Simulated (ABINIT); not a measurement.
# AlRh in ABINIT: convergence with pawecutdg

Input of the first run (pawecutdg 16 Ha); the others differ in this setting and in those tied to it:

The input run.abi:

```
# Pseudopotentials
pp_dirpath "./"
pseudos "Rh.GGA_PBE-JTH.xml, Al.GGA_PBE-JTH.xml"

# Structure
acell 2.97732247 2.97732247 2.97732247 Angstrom
rprim
     1.0000000000     0.0000000000     0.0000000000
     0.0000000000     1.0000000000     0.0000000000
     0.0000000000     0.0000000000     1.0000000000
ntypat 2
znucl 45 13
natom 2
typat 1 2
xred
     0.5244490000     0.5227810000     0.5110150000
    -0.0072240000     0.0063910000     0.0015550000
chkprim 0
chksymtnons 0
tolsym 1.0e-6

# Plane-wave basis
ecut 16.0
pawecutdg 16.0
pawxcdev 0

# k points
kptopt 1
ngkpt 9 9 9
nshiftk 1
shiftk 0.0 0.0 0.0

# Exchange and correlation
ixc 15

# Bands and occupations
nband 14
occopt 7
tsmear 0.05 eV

# SCF cycle
nstep 100
tolvrs 1.0e-9

# Output
iomode 3
prtwf 0
prtden 0
prteig 0
prtebands 0
enunit 2
```

Potentials or basis: JTH PAW PBE v2.0.

Launch:

```sh
$ abinit run.abi > log 2>&1
```

The cell isn't the ideal one: atoms moved at random, drawn with an rms of 0.05 Å.

The cell comes from a database or a generator and needn't be the stable form of this composition.

Hardware: 1 thread of Arm Neoverse V1 (shared host).

| pawecutdg | energy less the tightest run, at zero smearing (meV/atom) | pressure (GPa) | largest force (eV/Å) | SCF cycles | CPU time (s) | peak memory (GiB) |
| --- | --- | --- | --- | --- | --- | --- |
| 16 Ha | 0.24 | 8.72 | 0.769 | 12 | 93 | 0.18 |
| 19.2 | 0.20 | 8.76 | 0.770 | 12 | 92 | 0.18 |
| 24 | -0.43 | 8.88 | 0.780 | 12 | 92 | 0.18 |
| 28.8 | -0.13 | 8.79 | 0.767 | 12 | 92 | 0.18 |
| 35.2 | -0.08 | 8.81 | 0.768 | 12 | 93 | 0.18 |
| 43.2 | -0.04 | 8.83 | 0.773 | 13 | 100 | 0.18 |
| 52.8 | 0.00 | 8.80 | 0.771 | 13 | 99 | 0.19 |

Against the tightest run, the energy stays within 1 meV/atom from 16 Ha on; the pressure stays within 0.1 GPa from 16 Ha on; the largest force stays within 0.005 eV/Å from 28.8 on. The tightest run that finished is the yardstick and may itself not be fully converged.

Caveat, for the tightest run too: the PAW data sets were made with another functional, which shifts forces and pressure a little.
